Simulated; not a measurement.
# LiMoS2: a short molecular-dynamics run

Aim: set LiMoS2 (a database structure, 16 atoms, not relaxed) in motion for 30 steps of 2 fs at constant energy, with velocities drawn for 600 K, and see how temperature, energy and positions respond.

Method: DFT PBE, plane waves, PAW, scalar-relativistic, no spin polarisation.

### 1 The starting structure

The cell holds 16 atoms (Li4Mo4S8): a = 6.729 Å, b = 6.426 Å, c = 6.289 Å, α = 88.60°, β = 87.69°, γ = 64.32°.

As a file:

```xyz
16
Lattice="3.7877 5.5617 0.0000 -3.2188 5.5617 0.0000 0.1021 0.2366 6.2838" Properties=species:S:1:pos:R:3 pbc="T T T"
Mo    1.2345    4.2049    3.2286
Mo   -0.5635    7.1550    3.0552
Li   -2.1965    4.1637    0.0817
Li    2.8675    7.1962    6.2021
Mo    0.9350    9.7122    3.1274
Mo   -0.2639    1.6477    3.1564
S    -0.9271    3.1651    4.7562
S     1.5982    8.1948    1.5276
S    -0.2991    8.8778    4.9410
S     0.9702    2.4821    1.3428
S    -2.2458    5.8320    4.8448
S     2.9168    5.5280    1.4390
S     1.5101    6.1471    4.6758
S    -0.8391    5.2129    1.6080
Li    1.3957    4.0933    0.0566
Li   -0.7247    7.2666    6.2272
```

### 2 Dynamics

input.yaml

```yaml
crystal:
  lattice:
    - [3.787749, 5.561652, 0.0]
    - [-3.218793, 5.561652, 0.0]
    - [0.102074, 0.23661, 6.2838]
  atoms:
    - { symbol: Mo, position: [0.506, 0.2282, 0.5138] }
    - { symbol: Mo, position: [0.494, 0.7718, 0.4862] }
    - { symbol: Li, position: [0.03, 0.7181, 0.013] }
    - { symbol: Li, position: [0.97, 0.2819, 0.987] }
    - { symbol: Mo, position: [0.9187, 0.8064, 0.4977] }
    - { symbol: Mo, position: [0.0813, 0.1936, 0.5023] }
    - { symbol: S, position: [0.1033, 0.4336, 0.7569] }
    - { symbol: S, position: [0.8967, 0.5664, 0.2431] }
    - { symbol: S, position: [0.6638, 0.899, 0.7863] }
    - { symbol: S, position: [0.3362, 0.101, 0.2137] }
    - { symbol: S, position: [0.1349, 0.8809, 0.771] }
    - { symbol: S, position: [0.8651, 0.1191, 0.229] }
    - { symbol: S, position: [0.6979, 0.3757, 0.7441] }
    - { symbol: S, position: [0.3021, 0.6243, 0.2559] }
    - { symbol: Li, position: [0.537, 0.1986, 0.009] }
    - { symbol: Li, position: [0.463, 0.8014, 0.991] }
kpoints:
  mp_grid: { grid: [3, 3, 3] }
magnetization:
  spin_polarized: false
scf:
  occupations: { method: cold, width: 0.15 }
hamiltonian:
  pseudopotentials: { kind: paw }
  xc: pbe
basis:
  ecutwfc: 420
md:
  timestep: 2.0
  n_steps: 30
  ensemble: nve
  temperature: 600.0
  initial_velocities: maxwell_boltzmann
  seed: 297132
```

Launch:

```
dft run input.yaml --threads 2 --pin off --max-ram 2560MiB --backend cpu --events-out ev --progress --plain --runs-dir out
```

The log of the run, shortened:

```text
Warning: md: disabling space-group detection — thermal motion breaks the input geometry's symmetry, so no spatial operation reduces the k-mesh or symmetrises the density; time reversal is kept, so that k and −k are solved as one point where they differ and the mesh holds both, and exact [...]
Warning: RAYON_NUM_THREADS=2 ignored (pool sized by the plan → 2); use --threads N
[...]
Pseudopotentials: kind: paw
Pseudopotential: Mo, paw, valence charge 14, recommended cutoff 420 eV (normal), Mo.paw
Pseudopotential: Li, paw, valence charge 3, recommended cutoff 420 eV (normal), Li.paw
Pseudopotential: S, paw, valence charge 6, recommended cutoff 420 eV (normal), S.paw
Functional definition: PBE
[...]
Crystal: 16 atoms, lattice volume = 244.867 Å³
Basis set: ecut = 420 eV, 4787 PW (Γ), exchange–correlation on 90×90×90 points (8 copies of the dense FFT grid, shifted against one another)
Bands: 74, of which v1, the nominal top of the filled ones, is band 58 counted from 1 (57 counted from 0)
Symmetry: 1 space group operations
k-points: 14 of 27 (time reversal used)
[...]
SCF iter   1: F=—  HF=-27869.153368 eV  |F-HF|=—  |Δ(HF+E_count)|=         —  Δρ=6.28e-3  dr2=6.19e-2  ethr=1.77e-3  ⟨swp⟩=7.1  Hψ=4116  notcnv=0
[...]
md step     0: t =     0.00 fs  T =   600.0 K  F+E_penalty+E_count = -27869.15766411 eV  E_kin = 1.163340 eV  conserved = -27867.99432412 eV  (7 SCF iters)
[...]
md step     7: t =    14.00 fs  T =  1744.6 K  F+E_penalty+E_count = -27871.38948183 eV  E_kin = 3.382668 eV  conserved = -27868.00123953 eV  (10 SCF iters)
[...]
md step    14: t =    28.00 fs  T =  2738.4 K  F+E_penalty+E_count = -27873.32346960 eV  E_kin = 5.309415 eV  conserved = -27868.00848026 eV  (5 SCF iters)
[...]
md step    29: t =    58.00 fs  T =  1505.9 K  F+E_penalty+E_count = -27870.92371017 eV  E_kin = 2.919693 eV  conserved = -27868.00153675 eV  (4 SCF iters)
[...]
WARN: on these k-points the computed levels leave a gap of 0.2447 eV at the electron count, 1.6 widths of the cold smearing (0.1500 eV); against the step filling of these same bands (every level under the gap full, every level over it empty) smearing changes F+E_penalty+E_count by +2.159 [...]
md step    30: t =    60.00 fs  T =  1646.5 K  F+E_penalty+E_count = -27871.19813091 eV  E_kin = 3.192401 eV  conserved = -27868.00324944 eV  (7 SCF iters)
SCF converged after 7 iterations
Stability not checked: this state was not tested for a lower state beside it, because cold or Methfessel-Paxton smearing, or corrected tetrahedra, fill the levels in a way that the test cannot read (fill_not_monotonic; see scf.lower_state_search)
Free energy (F): -27871.198131 eV
[...]
E sigma→0 (E₀):  -27871.198031 eV
Entropy (-TS):   -0.000299 eV (-0.019 meV/atom)
Fermi energy:    11.357126 eV
Step filling:    the computed levels leave a gap of 0.2447 eV = 1.6 smearing widths at the electron count; against every level under it full and every level over it empty, smearing changes F+E_penalty+E_count by +2.159 meV and its σ→0 estimate by +2.258 meV
[...]
--- Forces (eV/Å), atoms counted from 1 ---
  atom   1  Mo     0.04977960     3.24013501    -0.08574828
  atom   2  Mo     0.78346782    -2.32121771    -0.29332913
  atom   3  Li     0.39690825    -0.21166134    -0.03903636
  atom   4  Li    -0.19087014    -0.23411905    -0.22276870
  atom   5  Mo    -0.34211127    -1.26788261    -0.47098683
  atom   6  Mo     0.58741622    -0.84409263     0.50334194
  atom   7  S     -2.40706429    -2.35337563     2.93979048
  atom   8  S      1.06915876     2.77885308    -0.88838887
[...]
--- MD trajectory: 30 steps, t = 0.0 → 60.0 fs ---
  final state: T = 1646.5 K   F+E_penalty+E_count = -27871.19813091 eV   E_kin = 3.192401 eV
  conserved energy: peak-to-peak 1.433e-2 eV (8.959e-4 eV/atom) over 60.0 fs
```

Wall time 6.5 min (2 threads of Arm Neoverse V1, shared host); peak memory 0.76 GiB.

### 3 Frames and traces

One step in 3; energies are changes from step 0; msd is the mean square displacement from the start, the centre of mass held:

```tsv
time (fs)	T (K)	potential energy change (meV/atom)	total energy change (meV/atom)	msd Li (Å²)	msd S (Å²)	msd Mo (Å²)
0.0	600	0.0	0.00	0.000	0.000	0.000
6.0	911	-37.8	-0.14	0.012	0.002	0.000
12.0	1520	-111.8	-0.37	0.052	0.011	0.001
18.0	2173	-191.6	-0.55	0.119	0.034	0.003
24.0	2642	-248.6	-0.77	0.201	0.078	0.007
30.0	2702	-255.9	-0.90	0.286	0.144	0.012
36.0	2271	-203.5	-0.70	0.364	0.224	0.020
42.0	1609	-122.9	-0.28	0.419	0.299	0.030
48.0	1181	-70.8	-0.03	0.443	0.346	0.042
54.0	1255	-79.8	-0.21	0.437	0.352	0.056
60.0	1647	-127.5	-0.56	0.413	0.320	0.071
```

time (fs), T (K) and a bar:
```
      0.0        600 
      2.0        657 #
      6.0        911 ####
      8.0       1093 #######
     10.0       1299 ##########
     14.0       1745 ################
     16.0       1965 ###################
     18.0       2173 ######################
     20.0       2361 #########################
     24.0       2642 #############################
     26.0       2717 ##############################
     28.0       2738 ##############################
     32.0       2607 ############################
     34.0       2460 ##########################
     36.0       2271 #######################
     40.0       1827 #################
     42.0       1609 ##############
     44.0       1419 ###########
     46.0       1273 #########
     50.0       1150 ########
     52.0       1178 ########
     54.0       1255 #########
     58.0       1506 #############
     60.0       1647 ###############
```

Pair distribution over the second half of the run:

```tsv
r (Å)	g S–S	g Mo–S	g Li–S
0.68	0.00	0.00	0.00
0.84	0.00	0.00	0.00
1.00	0.00	0.00	0.00
1.16	0.00	0.00	0.00
1.32	0.00	0.00	0.00
1.48	0.00	0.00	0.00
1.64	0.00	0.00	0.00
1.80	0.00	0.00	0.00
1.96	0.00	0.00	0.00
2.12	0.00	0.96	0.02
2.28	0.00	6.11	0.94
2.44	0.15	5.57	1.67
2.60	0.40	2.96	4.42
2.76	0.46	0.28	4.05
```

First peaks of g(r) (not always the tallest), and, where a minimum follows, the mean number of second-named atoms round a first-named one up to the next minimum:

```tsv
pair	peak (Å)	height	minimum (Å)	neighbours
Mo–S	2.28	6.1	-	-
```

### 4 Positions and forces

Extended XYZ, with forces in eV/Å:

```xyz
16
Lattice="3.788 5.562 0.000 -3.219 5.562 0.000 0.102 0.237 6.284" Properties=species:S:1:pos:R:3:forces:R:3 pbc="T T T" time_fs=10.0 T=1299 dE=-1.3602
Mo    1.245    4.181    3.229    0.141   -1.697   -0.997
Mo   -0.534    7.141    3.079   -0.540    1.988    0.585
Li   -2.349    4.259    0.172   -0.152   -0.017    0.051
Li    2.875    7.339    6.221    0.245   -0.521    0.186
Mo    0.927    9.717    3.122    0.190    2.669    0.635
Mo   -0.274    1.631    3.126    0.181   -1.079    0.779
S    -0.945    3.236    4.700    1.664    1.987   -1.941
S     1.515    8.170    1.580   -1.019   -2.614    1.149
S    -0.249    8.852    4.931   -1.260    0.175   -1.822
S     1.026    2.446    1.335    0.685    0.883    1.881
S    -2.256    5.899    4.817    0.552    2.094   -2.576
S     2.898    5.549    1.518   -0.876   -2.794    1.600
S     1.507    6.133    4.607   -1.148    0.913   -1.769
S    -0.845    5.226    1.701    1.384   -0.929    1.358
Li    1.369    4.274   -0.150   -0.511    0.086    0.690
Li   -0.701    7.205    6.238    0.464   -1.142    0.190
16
Lattice="3.788 5.562 0.000 -3.219 5.562 0.000 0.102 0.237 6.284" Properties=species:S:1:pos:R:3:forces:R:3 pbc="T T T" time_fs=20.0 T=2361 dE=-3.4305
Mo    1.257    4.141    3.220   -0.081   -1.811   -1.085
Mo   -0.510    7.147    3.108   -0.866    2.589    0.448
Li   -2.521    4.352    0.268    0.090   -0.146   -0.223
Li    2.916    7.419    6.259    0.171   -0.260   -0.024
Mo    0.922    9.747    3.123    0.836    2.351    0.890
Mo   -0.283    1.604    3.102   -0.052    0.257    0.989
S    -0.914    3.365    4.587    1.659    0.675   -0.870
S     1.402    8.070    1.666   -0.348   -1.832    0.146
S    -0.238    8.831    4.868   -1.734    0.185   -0.193
S     1.103    2.434    1.384    0.451    0.780    0.919
S    -2.249    6.027    4.714    0.704    0.618   -0.783
S     2.852    5.488    1.644   -1.332   -2.221   -0.409
S     1.470    6.146    4.485   -0.584    1.549   -1.197
S    -0.811    5.212    1.834    0.983   -1.643    0.209
Li    1.275    4.470   -0.265   -0.257   -0.906    1.218
Li   -0.615    6.991    6.276    0.360   -0.186   -0.034
16
Lattice="3.788 5.562 0.000 -3.219 5.562 0.000 0.102 0.237 6.284" Properties=species:S:1:pos:R:3:forces:R:3 pbc="T T T" time_fs=30.0 T=2702 dE=-4.0949
Mo    1.268    4.083    3.201   -0.340   -1.246   -0.356
Mo   -0.495    7.178    3.141   -1.598    2.335   -0.234
Li   -2.681    4.422    0.333    0.346   -0.387   -0.462
Li    2.979    7.463    6.294    0.042   -0.006   -0.168
Mo    0.925    9.800    3.133    1.720    0.582    1.017
Mo   -0.293    1.579    3.087   -1.062    1.411   -0.306
S    -0.833    3.513    4.450    1.104   -0.755    0.588
S     1.280    7.916    1.758    0.950    0.038   -0.842
S    -0.276    8.818    4.799   -1.435    0.713    1.405
S     1.193    2.443    1.459   -0.086    0.038   -0.454
S    -2.221    6.173    4.591    0.926   -1.234    1.929
S     2.767    5.362    1.758   -1.273   -0.475   -2.198
S     1.415    6.201    4.331    0.163    0.535    0.644
S    -0.747    5.150    1.974    0.441   -1.284   -1.038
Li    1.146    4.554   -0.226    0.055   -0.812    0.591
Li   -0.481    6.749    6.311    0.045    0.545   -0.115
16
Lattice="3.788 5.562 0.000 -3.219 5.562 0.000 0.102 0.237 6.284" Properties=species:S:1:pos:R:3:forces:R:3 pbc="T T T" time_fs=40.0 T=1827 dE=-2.3907
Mo    1.276    4.013    3.178   -0.429    0.124    0.991
Mo   -0.497    7.232    3.172   -2.335    0.795   -0.784
Li   -2.794    4.441    0.336    0.419   -0.452   -0.502
Li    3.049    7.503    6.308   -0.067    0.027   -0.199
Mo    0.945    9.859    3.153    1.708   -0.963    0.933
Mo   -0.313    1.567    3.070   -1.649    1.331   -1.518
S    -0.723    3.639    4.330   -0.481   -2.025    2.385
S     1.188    7.765    1.822    2.750    2.075   -2.294
S    -0.356    8.826    4.772   -0.392    1.406    2.466
S     1.279    2.453    1.520   -0.976   -0.909   -2.121
S    -2.167    6.283    4.523    0.272   -2.518    3.697
S     2.648    5.224    1.808    0.315    1.523   -3.171
S     1.366    6.271    4.197    1.079   -0.987    2.668
S    -0.670    5.053    2.081   -0.320    0.326   -2.368
Li    1.026    4.524   -0.104    0.375   -0.726   -0.044
Li   -0.341    6.579    6.330   -0.270    0.971   -0.138
16
Lattice="3.788 5.562 0.000 -3.219 5.562 0.000 0.102 0.237 6.284" Properties=species:S:1:pos:R:3:forces:R:3 pbc="T T T" time_fs=50.0 T=1150 dE=-1.0734
Mo    1.280    3.944    3.165    0.088    1.739    1.269
Mo   -0.520    7.293    3.196   -1.363   -0.891   -0.597
Li   -2.851    4.399    0.272    0.370   -0.367   -0.342
Li    3.111    7.545    6.294   -0.124   -0.057   -0.233
Mo    0.981    9.910    3.182    0.608   -1.286    0.259
Mo   -0.349    1.568    3.038   -0.630    0.136   -0.842
S    -0.627    3.706    4.282   -2.368   -2.673    3.738
S     1.174    7.673    1.820    2.897    2.957   -2.513
S    -0.447    8.874    4.815    0.771    1.305    2.104
S     1.336    2.437    1.519   -1.651   -1.486   -2.774
S    -2.107    6.322    4.560   -1.164   -2.276    2.792
S     2.540    5.127    1.766    2.406    2.277   -2.665
S     1.348    6.314    4.139    1.350   -1.546    3.371
S    -0.604    4.966    2.119   -1.248    1.763   -3.158
Li    0.953    4.393    0.017    0.335   -0.570   -0.298
Li   -0.235    6.539    6.330   -0.277    0.975   -0.112
16
Lattice="3.788 5.562 0.000 -3.219 5.562 0.000 0.102 0.237 6.284" Properties=species:S:1:pos:R:3:forces:R:3 pbc="T T T" time_fs=60.0 T=1647 dE=-2.0405
Mo    1.285    3.893    3.163    0.050    3.240   -0.086
Mo   -0.556    7.346    3.214    0.783   -2.321   -0.293
Li   -2.855    4.306    0.161    0.397   -0.212   -0.039
Li    3.155    7.579    6.248   -0.191   -0.234   -0.223
Mo    1.023    9.947    3.213   -0.342   -1.268   -0.471
Mo   -0.390    1.570    2.999    0.587   -0.844    0.503
S    -0.598    3.695    4.341   -2.407   -2.353    2.940
S     1.243    7.667    1.748    1.069    2.779   -0.888
S    -0.517    8.960    4.918    1.345    0.393    0.289
S     1.346    2.378    1.440   -1.612   -1.310   -1.126
S    -2.079    6.294    4.677   -1.488   -1.046    0.581
S     2.500    5.096    1.648    2.806    1.602   -0.682
S     1.368    6.313    4.179    0.592   -1.017    2.282
S    -0.573    4.928    2.066   -1.507    1.918   -2.274
Li    0.922    4.190    0.097   -0.061    0.124   -0.476
Li   -0.165    6.630    6.316   -0.022    0.550   -0.037
```

### 5 Outcome

| quantity | value |
| --- | --- |
| length | 30 steps of 2 fs |
| temperature, first and last step | 600 and 1647 K |
| temperature, second half | mean 1719 K, from 1150 to 2702 K |
| potential energy, second half | -136 meV/atom from the start |
| largest change of the total energy | 0.90 meV/atom |
| mean square displacement, second half | Li 0.401, S 0.289, Mo 0.038 Å² |

**Reading.** The temperature starts at 600 K and averages 1719 K in the second half, where it ranges from 1150 to 2702 K; the start was no minimum (force components up to 3.1 eV/Å), and the potential energy that it sheds (136 meV/atom) turns into motion. The total energy strays from its start by at most 0.90 meV/atom, 0.4 % of the mean kinetic energy, so a step of 2 fs is short enough over this time. The farthest move is 0.88 Å against a mean nearest distance of 2.1 Å: a large displacement, and the run is too short to tell whether atoms leave their places. Averages from a run of 60 fs with 16 atoms are rough.
